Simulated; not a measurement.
# NbRu: energy and pressure over a range of volumes

Aim: scale the cell of NbRu up and down at fixed shape and fractional positions, and get the equilibrium volume and bulk modulus with LAPW, PAW and all-electron datasets made for the crystal.

Computed with an electronic-structure code (DFT r²SCAN, scalar-relativistic, unless a step's input says otherwise).

1 further run of the same task is left out (it didn't finish).

## Step 1: The starting structure

Symmetry: P4/mmm, No. 123, tetragonal system. Conventional cell: a = 3.053 Å, b = 3.053 Å, c = 3.425 Å, α = 90.00°, β = 90.00°, γ = 90.00°. Nb (site symmetry 4/mmm) has 8 Ru at 2.76 Å and 4 Nb at 3.05 Å as nearest neighbours. Ru (site symmetry 4/mmm) is surrounded by 8 Nb at 2.76 Å and 4 Ru at 3.05 Å.

As a file:

```
Nb Ru
1.0
     3.05347    0.00000    0.00000
     0.00000    3.05347    0.00000
     0.00000    0.00000    3.42502
Nb Ru
1 1
Direct
  0.00000 0.00000 0.00000
  0.50000 0.50000 0.50000
```

Structure from a Materials Project entry, not relaxed further.

Atoms are numbered in the order of the input: Nb1, Ru2.

## Step 2: Volume × 0.9405, LAPW

File input.yaml:

```yaml
crystal:
  lattice:
    - [2.9916698273, 0.0, 0.0]
    - [0.0, 2.9916698273, 0.0]
    - [0.0, 0.0, 3.3556944824]
  atoms:
    - { symbol: Nb, position: [0.0, 0.0, 0.0] }
    - { symbol: Ru, position: [0.5, 0.5, 0.5] }
kpoints:
  mp_grid: { grid: [13, 13, 12] }
scf:
  occupations: { method: fermi_dirac, width: 0.03 }
hamiltonian:
  xc: r2scan
  pseudopotentials: { kind: all_electron, lapw: { basis_error: 0.00025 } }
output:
  forces: true
  stress: true
  eigenvalues: true
```

Command:

```
$ dft run input.yaml --threads 1 --pin off --max-ram 2048MiB --backend cpu --events-out ev --progress --plain --runs-dir out
```

## Step 3: Volume × 0.9405, PAW

input.yaml, as its differences from that of step 2:

```diff
@@ -14,3 +14,3 @@
   xc: r2scan
-  pseudopotentials: { kind: all_electron, lapw: { basis_error: 0.00025 } }
+  pseudopotentials: { kind: paw }
 output:
@@ -19 +19,2 @@
   eigenvalues: true
+  efg: { contact_densities: true }
```

## Step 4: Volume × 0.9405, crystal datasets

input.yaml, as its differences from that of step 3:

```diff
@@ -14,3 +14,3 @@
   xc: r2scan
-  pseudopotentials: { kind: paw }
+  pseudopotentials: { kind: all_electron, datasets: crystal }
 output:
```

## Step 5: Volume × 0.98, LAPW

File input.yaml:

```yaml
crystal:
  lattice:
    - [3.0329791162, 0.0, 0.0]
    - [0.0, 3.0329791162, 0.0]
    - [0.0, 0.0, 3.4020302617]
  atoms:
    - { symbol: Nb, position: [0.0, 0.0, 0.0] }
    - { symbol: Ru, position: [0.5, 0.5, 0.5] }
kpoints:
  mp_grid: { grid: [13, 13, 12] }
scf:
  occupations: { method: fermi_dirac, width: 0.03 }
hamiltonian:
  xc: r2scan
  pseudopotentials: { kind: all_electron, lapw: { basis_error: 0.00025 } }
output:
  forces: true
  stress: true
  eigenvalues: true
```

## Step 6: Volume × 0.98, PAW

input.yaml, as its differences from that of step 5:

```diff
@@ -14,3 +14,3 @@
   xc: r2scan
-  pseudopotentials: { kind: all_electron, lapw: { basis_error: 0.00025 } }
+  pseudopotentials: { kind: paw }
 output:
@@ -19 +19,2 @@
   eigenvalues: true
+  efg: { contact_densities: true }
```

## Step 7: Volume × 1.02, LAPW

File input.yaml:

```yaml
crystal:
  lattice:
    - [3.0736951038, 0.0, 0.0]
    - [0.0, 3.0736951038, 0.0]
    - [0.0, 0.0, 3.4477005471]
  atoms:
    - { symbol: Nb, position: [0.0, 0.0, 0.0] }
    - { symbol: Ru, position: [0.5, 0.5, 0.5] }
kpoints:
  mp_grid: { grid: [13, 13, 12] }
scf:
  occupations: { method: fermi_dirac, width: 0.03 }
hamiltonian:
  xc: r2scan
  pseudopotentials: { kind: all_electron, lapw: { basis_error: 0.00025 } }
output:
  forces: true
  stress: true
  eigenvalues: true
```

## Step 8: Volume × 1.02, PAW

input.yaml, as its differences from that of step 7:

```diff
@@ -14,3 +14,3 @@
   xc: r2scan
-  pseudopotentials: { kind: all_electron, lapw: { basis_error: 0.00025 } }
+  pseudopotentials: { kind: paw }
 output:
@@ -19 +19,2 @@
   eigenvalues: true
+  efg: { contact_densities: true }
```

## Step 9: Volume × 1.06, LAPW

File input.yaml:

```yaml
crystal:
  lattice:
    - [3.1133600606, 0.0, 0.0]
    - [0.0, 3.1133600606, 0.0]
    - [0.0, 0.0, 3.492191913]
  atoms:
    - { symbol: Nb, position: [0.0, 0.0, 0.0] }
    - { symbol: Ru, position: [0.5, 0.5, 0.5] }
kpoints:
  mp_grid: { grid: [13, 13, 12] }
scf:
  occupations: { method: fermi_dirac, width: 0.03 }
hamiltonian:
  xc: r2scan
  pseudopotentials: { kind: all_electron, lapw: { basis_error: 0.00025 } }
output:
  forces: true
  stress: true
  eigenvalues: true
```

## Step 10: Volume × 1.06, PAW

input.yaml, as its differences from that of step 9:

```diff
@@ -14,3 +14,3 @@
   xc: r2scan
-  pseudopotentials: { kind: all_electron, lapw: { basis_error: 0.00025 } }
+  pseudopotentials: { kind: paw }
 output:
@@ -19 +19,2 @@
   eigenvalues: true
+  efg: { contact_densities: true }
```

## Step 11: Volume × 1.06, crystal datasets

input.yaml, as its differences from that of step 10:

```diff
@@ -14,3 +14,3 @@
   xc: r2scan
-  pseudopotentials: { kind: paw }
+  pseudopotentials: { kind: all_electron, datasets: crystal }
 output:
```

(Steps that only read results are left out.)

Q: Predict the outcome of this session. Wanted: equilibrium volume; bulk modulus (for each run or level that gives them).

**Answer**, as computed:

| quantity | value |
| --- | --- |
| equilibrium volume (LAPW) | 15.771 Å³/atom |
| bulk modulus (LAPW) | 249 GPa |
| its pressure derivative (LAPW) | 4.3 |
| equilibrium volume (PAW) | 15.771 Å³/atom |
| bulk modulus (PAW) | 249 GPa |
| its pressure derivative (PAW) | 4.3 |

**Reading.** By LAPW, the pressure vanishes at 15.77 Å³/atom (-1.2 % from the starting cell) and the bulk modulus there is 249 GPa (Birch-Murnaghan, third order). Shape and positions are held, so a fully relaxed modulus can be lower. PAW's volume lies less than 0.01 % and its modulus less than 0.1 % from LAPW's. No thermal or zero-point expansion is included.

Run times: 13 timed runs behind this (inputs of 2 atoms) took 17 s to 2.1 min of wall time each (median 51 s), on one thread of Arm Neoverse V1. The hosts were shared with other jobs. The program was a development build.
